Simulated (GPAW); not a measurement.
Here is a GPAW 26.7.0 calculation.

File run.py:

```python
from ase.calculators.mixing import SumCalculator
from ase.io import read, write
from ase.optimize import BFGS
from dftd3.ase import DFTD3
from gpaw import GPAW

atoms = read('C.xyz')

calc = GPAW(mode='lcao',
            h=0.16,
            basis='dzp',
            xc='RPBE',
            kpts={'size': (9, 9, 9), 'gamma': True},
            occupations={'name': 'methfessel-paxton', 'width': 0.005},
            convergence={'density': 1e-05, 'energy': 1e-05},
            maxiter=100,
            txt='gpaw.txt')
atoms.calc = SumCalculator([calc, DFTD3(method='rpbe', damping='d3zero')])
opt = BFGS(atoms, trajectory='relax.traj', logfile='-')
done = opt.run(fmax=0.05, steps=40)
calc.write('gs.gpw')
write('result.traj', atoms)
print('Converged:', done)
print('Cell:', atoms.cell.cellpar().round(4))
print('Volume:', round(atoms.get_volume(), 4))
print(atoms.get_scaled_positions().round(5))
```

The input C.xyz:

```xyz
2
Lattice="1.2280263500 0.7090013400 3.3470108400 -1.2280263500 0.7090013400 3.3470108400 0.0000000000 -1.4180026800 3.3470108400" Properties=species:S:1:pos:R:3 pbc="T T T"
C      0.0310267857     -0.1173305544      1.7691080654
C     -0.0310267857      0.1173305544      8.2719244546
```

Potentials or basis: the program's PAW data sets (release 1.2.1) made for this functional, lcao:dzp.

Run with:

```bash
$ OMP_NUM_THREADS=1 python run.py
```

(1) Estimate the dispersion energy per atom.

(2) What does it give for the energy gained by relaxing?

(3) Estimate the band gap on the k mesh.

Results:

(1) -0.167 eV.

(2) 1066.5 meV/atom.

(3) 0.63 eV, direct.

Caveat: the real-space grid changes only in steps as the cell moves; real-space grids are poor in so skewed a cell; an odd mesh through Γ misses points on the zone boundary, where band edges often lie; the basis of atomic orbitals isn't converged, which shifts pressures, moduli and gaps; the program warned that so skewed a cell can give wrong results.

The RPBE+D3 relaxation behind this (2 atoms in its input) took 23 min (wall time) on one thread of Arm Neoverse V2. The host was shared with other jobs, which can slow a run.
